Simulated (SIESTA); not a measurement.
Runs of SIESTA 5.4.2 on CuCl2. Symmetry: I4/mmm, No. 139, tetragonal system. The conventional cell has a = 4.510 Å, b = 4.510 Å, c = 13.720 Å, α = 90.00°, β = 90.00°, γ = 90.00°. Around Cu (site symmetry 4/mmm) lie 4 Cl at 2.25 Å. Cl (site symmetry mmm) has 2 Cu at 2.25 Å as nearest neighbours. Measurements of this composition are mostly on another form, of space group No. 12.

```tsv
level	U	gap on the mesh (eV)	pressure (GPa)
PBEsol+U	Cu d U = 6 eV	none	0.1
PBEsol+U	Cu d U = 4 eV	none	(a)
PBEsol	-	none	-0.2
PBEsol+U	Cu d U = 2 eV	none	-0.1
```

Alike in all rows: task density of states; potentials or basis PseudoDojo 0.4 standard (PBEsol files), DZP (energy shift 0.003 Ry; two zetas on semicore shells); no spin polarisation; cell as given; k mesh 6 × 6 × 6; smearing fermi-dirac 0.05 eV; grid cutoff 800 Ry; energy shift 0.003 Ry.

**Question.** Fill in the values left out.

**Answer.** (a) 0.0.

Caveats: short orbitals over semicore shells can move pressures by several GPa; the basis of atomic orbitals isn't converged, which shifts pressures, moduli and gaps; an odd number of electrons without spin polarisation forces a metal; a magnetic or distorted state may lie lower; the run has no spin polarisation; U without spin polarisation on a metal has little footing (some runs); semilocal functionals often make such compounds metallic where correlation or magnetic order opens a gap, which also shifts bond lengths (some runs).

A gap of «none» marks a metal or a gap under the smearing width.

Time and hardware: 4 timed runs behind this (inputs of 3 atoms) took 56 s to 2 min of wall time each, on one thread of Intel Xeon 6975P-C (Granite Rapids). Launch command of the longest: `siesta CuCl2.fdf > CuCl2.out 2>&1`. The hosts were shared with other jobs.
